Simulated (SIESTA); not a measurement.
The system is CuO (Tenorite).

```xyz
4
Lattice="2.3418 -1.7113 0.0000 2.3418 1.7113 0.0000 -0.8500 0.0000 5.0579" Properties=species:S:1:pos:R:3 pbc="T T T"
Cu    0.7459   -0.8557    2.5289
Cu    1.1709    0.8557    0.0000
O     1.7043    0.2793    3.7934
O     2.1293   -0.2793    1.2645
```

Base run:

```yaml
Program: SIESTA 5.4.2
Functional: PBE
Potentials_or_basis: PseudoDojo 0.4 standard (PBE files)
Basis: DZP (energy shift 0.003 Ry; two zetas on semicore shells)
Grid_cutoff: 800 Ry
Energy_shift: 0.003 Ry
k_mesh: 10 × 10 × 5
Occupations: fermi-dirac, width 0.05 eV
Spin: no spin polarisation
```

Its results: band gap on the k mesh none (metal or under the smearing width); pressure 7.0 GPa; largest force 0.096 eV/Å.

**Question.** The run is repeated on the same cell with these changes: potentials or basis from PseudoDojo 0.4 standard (PBE files) to SG15 1.2 (PBE files) or PseudoDojo by element. What comes out?

**Answer.** Band gap on the k mesh none (metal or under the smearing width); pressure 8.0 GPa; largest force 0.104 eV/Å.

Caveats: the basis of atomic orbitals isn't converged, which shifts pressures, moduli and gaps; the run has no spin polarisation; semilocal functionals often make such compounds metallic where correlation or magnetic order opens a gap, which also shifts bond lengths; short orbitals over semicore shells can move pressures by several GPa (some runs).

Wall time of the runs with 4 atoms in the input: PBE band structure, 50 s; PBE single point, 60 s. They ran on one thread of Arm Neoverse V1. Launch command: `siesta < CuO.fdf > CuO.out 2>&1`. Each time covers all that its run computed. The hosts were shared with other jobs.
